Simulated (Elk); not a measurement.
SrHg (Pm-3m): ground state

Level of theory: LDA, all-electron APW+lo in Elk 11.2.3 with local patches, scalar-relativistic.

The species files are Elk's own with the sphere radii set to Hg 2.8, Sr 2.6 bohr, and with local orbitals added for empty shells (Sr d).

Launched as:

```sh
OMP_NUM_THREADS=1 elk
```

Input file:

```
tasks
  0

xctype
  3

rgkmax
  7.5

gmaxvr
  14.0

lmaxapw
  9

lmaxo
  7

lmaxi
  2

nrmtscf
  1.5

lradstp
  4

nempty
  5

epspot
  1e-06

epsengy
  0.0001

maxscl
  150

swidth
  0.001

sppath
  './'

avec
  7.47386682289 0.00000000000 0.00000000000
  0.00000000000 7.47386682289 0.00000000000
  0.00000000000 0.00000000000 7.47386682289

atoms
  2
  'Sr.in'
  1
  0.500000000000 0.500000000000 0.500000000000   0.000 0.000 0.000
  'Hg.in'
  1
  0.000000000000 0.000000000000 0.000000000000   0.000 0.000 0.000

ngridk
  8 8 8
```

Output (shortened where marked):

```
| Elk code version 11.2.3 |

All units are atomic (Hartree, Bohr, etc.)

| Ground-state run starting from atomic densities |

Lattice vectors :
   7.473866823       0.000000000       0.000000000
   0.000000000       7.473866823       0.000000000
   0.000000000       0.000000000       7.473866823

Reciprocal lattice vectors :
  0.8406873518       0.000000000       0.000000000
   0.000000000      0.8406873518       0.000000000
   0.000000000       0.000000000      0.8406873518

Unit cell volume      :    417.4803747
Brillouin zone volume :   0.5941601772

Muffin-tin inner radius fraction :   0.1000000000E-01

Nuclei treated as point charges

Species : 1 (Sr)
 parameters loaded from : Sr.in
 name : strontium
 nuclear charge    :   -38.00000000
 electronic charge :    38.00000000
 atomic mass :    159721.4892
 muffin-tin radius :    2.600000000
 number of radial points in muffin-tin :    897
 inner part over the whole radius :   0.9487765525E-02
 number on inner part of muffin-tin    :    641
 approximate nuclear radius :   0.8067967193E-04
 number of mesh points to nuclear radius :    326
 atomic positions (lattice), magnetic fields (Cartesian) :
  1 :   0.00000000  0.00000000  0.00000000    0.00000000  0.00000000  0.00000000

Species : 2 (Hg)
 parameters loaded from : Hg.in
 name : mercury
 nuclear charge    :   -80.00000000
 electronic charge :    80.00000000
 atomic mass :    365653.2015
 muffin-tin radius :    2.800000000
 number of radial points in muffin-tin :   1049
 inner part over the whole radius :   0.9404605746E-02
 number on inner part of muffin-tin    :    757
 approximate nuclear radius :   0.1038385165E-03
 number of mesh points to nuclear radius :    411
 atomic positions (lattice), magnetic fields (Cartesian) :
  1 :   0.50000000  0.50000000  0.50000000    0.00000000  0.00000000  0.00000000

Total number of atoms per unit cell :    2
Total muffin-tin volume :    165.5744992
 ratio of muffin-tin to unit cell volume :   0.3966042699

Spin treatment :
 spin-unpolarised

Number of Bravais lattice symmetries :   48
Number of crystal symmetries         :   48
Crystal has inversion symmetry
Real symmetric eigensolver will be used

k-point grid :      8     8     8
k-point offset :    0.000000000       0.000000000       0.000000000
k-point set is reduced with full crystal symmetry group
Total number of k-points :       35

Muffin-tin radius times maximum |G+k| :    7.500000000
 using average radius
Maximum |G+k| for APW functions       :    2.777777778
Maximum (1/2)|G+k|²                   :    3.858024691
Maximum |G| for potential and density :    14.00000000
Constant for pseudocharge density :   10
 order of it for each species :   17  17
 order of it for pair densities of each species (exact exchange by exxq0 0: 18) :   10  12
Radial integration step length :    4

G-vector grid sizes :     35    35    35
Number of G-vectors :    19381

Maximum angular momentum used for
 APW functions            :    9
 outer part of muffin-tin :    7
 inner part of muffin-tin :    2

Total nuclear charge    :   -118.0000000
Total core charge       :    90.00000000
Total valence charge    :    28.00000000
Total excess charge     :    0.000000000
Total electronic charge :    118.0000000

Effective Wigner radius, rₛ :   0.9452684207

Number of empty states         :     10
Total number of valence states :     25
Total number of core states    :     90

Third-order local-orbitals added for an l without core states : T
Total number of local-orbitals :     30

Exchange-correlation functional :      3     0     0
 Perdew-Wang/Ceperley-Alder, Phys. Rev. B 45, 13244 (1992)
 gradient requirement :    0
 local density approximation (LDA)

Smearing type :    3
 Fermi-Dirac
Smearing width :   0.1000000000E-02
Effective electronic temperature (K) :    315.7750248

Mixing type :    3
 Broyden mixing, J. Phys. A: Math. Gen. 17, L317 (1984)

Kohn-Sham potential initialised from atomic data

| Self-consistent loop started |

| Loop number : 1 |

Energies :
 Fermi                       :     0.95866933420861E-01
 sum of occupied eigenvalues :     -13990.584276518
 electron kinetic            :      25934.367610317
 core electron kinetic       :      25684.244567461
 Coulomb                     :     -48297.814147090
 Coulomb potential           :     -39317.294827360
 nuclear-nuclear             :     -1815.0933626338
 electron-nuclear            :     -53678.671497466
 Hartree                     :      7195.9507130097
 Madelung                    :     -28639.166733410
 xc potential                :     -607.65705947563
 exchange                    :     -452.20147189863
 correlation                 :     -11.858243999669
 electron entropic           :    -0.11904041563681E-03
 total energy                :     -22827.506371711

Density of states at Fermi energy :    34.40841718
 (states/Hartree/unit cell)

Estimated indirect band gap :   0.3351841831E-02
 from k-point 15 to k-point 23
Estimated direct band gap   :   0.1928061965E-01
 at k-point 23

Charges :
 core                        :    90.00000000
 valence                     :    28.00000000
 interstitial                :    3.206102858
 muffin-tins (core leakage)
  species : 1 (Sr)
   atom 1                    :    36.00167107     (  0.2819618607E-04)
  species : 2 (Hg)
   atom 1                    :    78.79222607     (  0.7484364731E-04)
 total in muffin-tins        :    114.7938971
 total calculated charge     :    117.9997829
 total charge                :    118.0000000
 error                       :   0.2171181777E-03

[... loops left out ...]

| Loop number : 16 |

Energies :
 Fermi                       :     0.18936986043219
 sum of occupied eigenvalues :     -13985.395109408
 electron kinetic            :      25941.037151965
 core electron kinetic       :      25686.206339990
 Coulomb                     :     -48303.951560922
 Coulomb potential           :     -39310.152557019
 nuclear-nuclear             :     -1815.0933626338
 electron-nuclear            :     -53698.108253194
 Hartree                     :      7209.2500549060
 Madelung                    :     -28648.875282412
 xc potential                :     -616.27970435342
 exchange                    :     -452.51086647906
 correlation                 :     -11.866773015438
 electron entropic           :    -0.11858257976427E-03
 total energy                :     -22827.292167034

Density of states at Fermi energy :    33.47221427
 (states/Hartree/unit cell)

Estimated indirect band gap :   0.1676221875E-02
 from k-point 7 to k-point 15
Estimated direct band gap   :   0.1933295743E-01
 at k-point 23

Charges :
 core                        :    90.00000000
 valence                     :    28.00000000
 interstitial                :    3.066977093
 muffin-tins (core leakage)
  species : 1 (Sr)
   atom 1                    :    35.96620143     (  0.2771425503E-04)
  species : 2 (Hg)
   atom 1                    :    78.96682148     (  0.6882610695E-04)
 total in muffin-tins        :    114.9330229
 total calculated charge     :    117.9997958
 total charge                :    118.0000000
 error                       :   0.2042142708E-03

| Self-consistent loop stopped |

Wrote STATE.OUT
```

Self-consistency was reached.

Caveats: no spin-orbit coupling on heavy atoms.

Time and hardware: 14 s on 1 thread of Arm Neoverse V1, with other jobs on the host, peak memory 0.07 GiB.
